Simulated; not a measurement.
Al2O3: band structure with BLYP

Crystal: Al2O3.

```
Al O
1.0
     2.39880    1.38495    4.46271
    -2.39880    1.38495    4.46271
     0.00000   -2.76990    4.46271
Al O
4 6
Direct
  0.69320 0.69320 0.69320
  0.30680 0.30680 0.30680
  0.50000 0.50000 0.50000
  0.00000 0.00000 0.00000
  0.10797 0.39604 0.72036
  0.27964 0.89203 0.60396
  0.60396 0.27964 0.89203
  0.39604 0.72036 0.10797
  0.72036 0.10797 0.39604
  0.89203 0.60396 0.27964
```

Measurements of this composition are mostly on another form, of space group No. 167.

| Quantity | Value |
| --- | --- |
| Program | unnamed code |
| Task | band structure |
| Functional | BLYP |
| Potentials or basis | built-in PAW |
| Cutoff | 420 eV (not typed: the program's choice for these potentials) |
| k mesh | 7 × 7 × 7 |
| Occupations | fermi-dirac, width 0.05 eV |
| Spin | no spin polarisation |
| Path | [["G", "L", "B1"], ["B", "Z", "G", "X"], ["Q", "F", "P1", "Z"], ["L", "P"]] |
| Points for each segment of the path | 10 |

```json
{
 "Pressure": "11.6 GPa",
 "Largest force": "0.230 eV/Å",
 "Band gap on the k mesh": "6.30 eV, indirect (least direct gap 6.32 eV)",
 "Band gap along the path": "6.30 eV, indirect (least direct gap 6.32 eV)"
}
```

Forces in eV/Å, atoms in the order of the input:
```
Al   0.000  0.000  0.195
Al   0.000  0.000 -0.195
Al   0.000  0.000  0.000
Al   0.000  0.000  0.000
O   -0.041 -0.101  0.203
O   -0.108 -0.015 -0.203
O    0.067 -0.086 -0.203
O   -0.067  0.086  0.203
O    0.108  0.015  0.203
O    0.041  0.101 -0.203
```

Stress tensor (GPa, compression positive):
```
11.89  0.00  0.00
 0.00 11.89  0.00
 0.00  0.00 11.06
```

Levels at the corners of the path, in eV from the valence-band top:
| point | band 22 | band 23 | band 24 | band 25 | band 26 | band 27 |
| --- | --- | --- | --- | --- | --- | --- |
| Γ | -0.05 | -0.02 | -0.02 | 6.30 | 9.28 | 10.98 |
| L | -0.87 | -0.22 | -0.22 | 9.33 | 9.47 | 9.69 |
| B1 | -0.77 | -0.50 | -0.29 | 9.42 | 9.71 | 10.05 |
| B | -0.77 | -0.50 | -0.29 | 9.42 | 9.71 | 10.05 |
| Z | -0.80 | -0.07 | -0.07 | 8.47 | 8.62 | 10.68 |
| Γ | -0.05 | -0.02 | -0.02 | 6.30 | 9.28 | 10.98 |
| X | -0.70 | -0.43 | -0.31 | 9.19 | 9.69 | 9.92 |
| Q | -0.70 | -0.43 | -0.31 | 9.19 | 9.69 | 9.92 |
| F | -0.74 | -0.43 | -0.39 | 9.54 | 9.56 | 10.17 |
| P1 | -0.73 | -0.59 | -0.32 | 9.70 | 9.73 | 10.10 |
| Z | -0.80 | -0.07 | -0.07 | 8.47 | 8.62 | 10.68 |
| L | -0.87 | -0.22 | -0.22 | 9.33 | 9.47 | 9.69 |
| P | -0.73 | -0.59 | -0.32 | 9.70 | 9.73 | 10.10 |

It took 8 s on 4 threads of Arm Neoverse V1, with other jobs on the host, peak memory 0.56 GiB.

Caveat: the pressure holds a Pulay correction of +1.0 GPa for the finite cutoff; the PAW data sets come from PBE, with cores solved anew for the run's functional, which leaves a small shift of forces and pressure. A hybrid or GW would open this gap; BLYP tends to underestimate it.
